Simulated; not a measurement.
**LiH₂ClO: O-17 NMR of the central transition**

Cell: a computed structure from the Materials Project (it need not be an observed phase).

Space group Cmcm (No. 63); a = 7.6697, b = 7.8478, c = 7.7083 Å.

```csv
site,Wyckoff,site symmetry,x,y,z
Li1,4b,2/m..,0.5000,0.0000,0.0000
Li3,4c,m2m,0.5000,0.6797,0.7500
H,16h,1,0.3993,0.6885,0.0697
Cl,8g,..m,0.2563,0.0297,0.2500
O,8f,m..,0.5000,0.2610,0.5063
```

One atom of each set is listed; the run and its k-mesh use a cell of 20 atoms with edges of 5.49, 5.49, 7.71 Å.

All values are calculated (DFT, r2SCAN, plane waves and PAW, scalar-relativistic, 500 eV cutoff, Γ-centred 4×4×3 k-points, Fermi–Dirac smearing 0.02 eV), not measured.

O-17 has I = 5/2 and Q = -25.58 mb (Pyykkö 2018); at 28.2 T its Larmor frequency is ν₀ = 162.8 MHz. Only the quadrupole interaction is simulated: positions count from each site's isotropic chemical shift, and J coupling is left out, as are shift anisotropy and dipolar coupling, which fast spinning averages.

(1) Simulate the second-order pattern (fast magic-angle spinning, Gaussian broadening 0.2 kHz) of site O (2 H at 1.00 Å, 2 Li at 2.03–2.05 Å).

Answers

(1) The calculation gives C_Q = 8.65 MHz and η = 0.74, so ν_Q = 1.30 MHz and the centre of gravity lies at -20.1 ppm (-3.27 kHz).

```
offset (kHz)  height
      -7.936       0
      -7.667       1
      -7.398       7
      -7.130       8
      -6.861       9
      -6.592      18
      -6.324      20
      -6.055      21
      -5.786      23
      -5.518      24
      -5.249      26
      -4.980      28
      -4.712      30
      -4.443      34
      -4.174      60
      -3.905     100
      -3.637      78
      -3.368      74
      -3.099      85
      -2.831      76
      -2.562      59
      -2.293      51
      -2.025      46
      -1.756      42
      -1.487      39
      -1.219      36
      -0.950      34
      -0.681      32
      -0.412      30
      -0.144      22
       0.125       1
       0.394       0
```

The largest force is 0.8 eV/Å, so the atoms aren't at the calculated equilibrium and relaxing them would move these values.

Time and hardware: the run behind this (20 atoms in its input) took 31 s of wall time on one thread of Arm Neoverse V2. The command was `dft run input.yaml --threads 1 --pin off --max-ram 2560MiB --backend cpu --events-out ev --progress --plain --runs-dir out`. The host was shared with other jobs. The program was a development build.
